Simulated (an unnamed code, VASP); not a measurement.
One calculation of GaN, two programs

Contents of INCAR:

```
SYSTEM = GaN
ALGO = Fast ; EDIFF = 1E-7
EDIFFG = -0.005 ; ENCUT = 600
GGA = PS ; IBRION = 2
ISIF = 3 ; ISMEAR = 0
LASPH = .True. ; LCHARG = .False.
LREAL = .False. ; LWAVE = .False.
NELM = 100 ; NSW = 100
PREC = Accurate ; SIGMA = 0.02
```

KPOINTS

```
k-points
0
Gamma
  10 10 10
  0 0 0
```

Contents of POSCAR:

```
GaN
1.0
    0.0000000000      2.2535006075      2.2535006075
    2.2535006075      0.0000000000      2.2535006075
    2.2535006075      2.2535006075      0.0000000000
Ga N
1 1
Direct
    0.0000000000      0.0000000000      0.0000000000
    0.7500000000      0.7500000000      0.7500000000
```

Input for the unnamed code:

```yaml
crystal:
  lattice:
    - [0.0, 2.2535006075, 2.2535006075]
    - [2.2535006075, 0.0, 2.2535006075]
    - [2.2535006075, 2.2535006075, 0.0]
  atoms:
    - { symbol: Ga, position: [0.0, 0.0, 0.0] }
    - { symbol: "N", position: [0.75, 0.75, 0.75] }
basis:
  ecutwfc: 420
kpoints:
  mp_grid: { grid: [10, 10, 10] }
hamiltonian:
  xc: pbesol
scf:
  occupations: { method: gaussian, width: 0.02 }
output:
  forces: true
  stress: true
  eigenvalues: true
relax:
  adjacent_minimum: "off"
  f_tol: 0.005
  max_steps: 80
  cell: { stress_tol: 0.05 }
```

The cell is a database's computed one.

Alike in both runs: task relaxation of cell and atoms; functional PBEsol; k mesh 10 × 10 × 10; occupations gaussian, width 0.02 eV; no spin polarisation.

```csv
,VASP,unnamed code
version,VASP 6.6.1,unnamed code
potentials or method,"VASP PAW PBE potentials, release 64 (Ga_d, N)","scalar-relativistic, plane waves, PAW"
plane-wave cutoff (eV),600,420
valence electrons in the cell,18,18
```

VASP gave:

```
gap on the k mesh at the Fermi level, each at its own relaxed structure (eV) : 1.73
relaxed volume (Å³/atom)                                                     : 11.35
relaxed cell length with the largest relative difference (Å)                 : 3.178
```

Task: Estimate the unnamed code's values.

Result: gap on the k mesh at the Fermi level, each at its own relaxed structure (eV): 1.70; relaxed volume (Å³/atom): 11.38; relaxed cell length with the largest relative difference (Å): 3.181.

Caveats: the PAW data sets were made with another functional, which shifts forces and pressure a little (VASP). A hybrid or GW would open this gap; PBEsol tends to underestimate it.

Cost of the runs:

- unnamed code: 3.1 s of wall time on 2 threads of an Intel Xeon 6975P-C (Granite Rapids), started by `dft run input.yaml --threads 2 --pin off --max-ram 5120MiB --backend cpu --events-out ev --progress --plain --runs-dir out`.

Each time is that of a single run on a host shared with other jobs, which can slow it. The unnamed code's time covers its whole relaxation, of 4 steps. The unnamed code was a development build. These times show the scale of the cost.
